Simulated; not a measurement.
How fast does F move in AlN?

Computed with an electronic-structure code, DFT PBE, scalar-relativistic, plane waves, PAW. Settings: 420 eV cutoff, 2×2×2 k-mesh, Gaussian smearing of 0.02 eV, no spin polarisation.

Host crystal, relaxed:

```
CELL_PARAMETERS angstrom
3.13021 0.00000 0.00000
-1.56510 2.71084 0.00000
0.00000 0.00000 5.01804
ATOMIC_POSITIONS crystal
Al 0.66667 0.33333 0.49923
Al 0.33333 0.66667 0.99923
N 0.66667 0.33333 0.88077
N 0.33333 0.66667 0.38077
```

In a supercell of 32 host sites with charge -1, interstitial F hops to an equivalent place, moving 2.51 Å. Climbing-image nudged elastic band at fixed cell; the order of the saddle wasn't checked, and the small cell leaves errors of about a tenth of an eV.

```
image path (Å) E − E(0) (eV)
    0      0.00          0.000
    1      0.47          0.674
    2      0.94          2.160
    3      1.41          2.953
    4      1.86          2.189
    5      2.31          0.682
    6      2.76          0.000
```

Problem. What are the barriers forward and back, and what attempt frequency does the shape suggest?

Solution. Forward 2.95 eV, back 2.95 eV, the ends being level. For a sinusoidal profile E_b sin²(πx/l), with the F atom alone moving, ν = (1/l)√(E_b/2m) = 1.1×10¹³ s⁻¹, within an order of magnitude of the customary 10¹³ s⁻¹; a true prefactor needs the vibrations at the minimum and at the saddle.

Problem. With ν = 10¹³ s⁻¹, give the forward jump rate along this one path, the wait 1/k for that jump, the diffusivity D ≈ l²k and the distance √(Dt) covered in an hour at 300, 600 and 1000 K, taking the host as solid throughout.

Solution. k = ν exp(−E_b/k_BT):
```tsv
T (K)	k (1/s)	wait (s)	D (cm²/s)	√(Dt) in 1 h (nm)
300	2.4×10⁻³⁷	4.1×10³⁶	1.5×10⁻⁵²	7.4×10⁻¹⁸
600	1.6×10⁻¹²	6.4×10¹¹	9.8×10⁻²⁸	1.9×10⁻⁵
1000	0.013	76	8.2×10⁻¹⁸	1.7
```

D = l²k holds for six equivalent jumps in three dimensions (z l²k/6) and is a scale otherwise. Long-range transport needs a connected net of such jumps, and traps slow it. D is that of an interstitial already there. An error of 0.1 eV in the barrier changes k by a factor of 48 at 300 K and 3.2 at 1000 K.

Cost: 1 run of about 8 core-minutes, on Arm Neoverse V2 (shared hosts).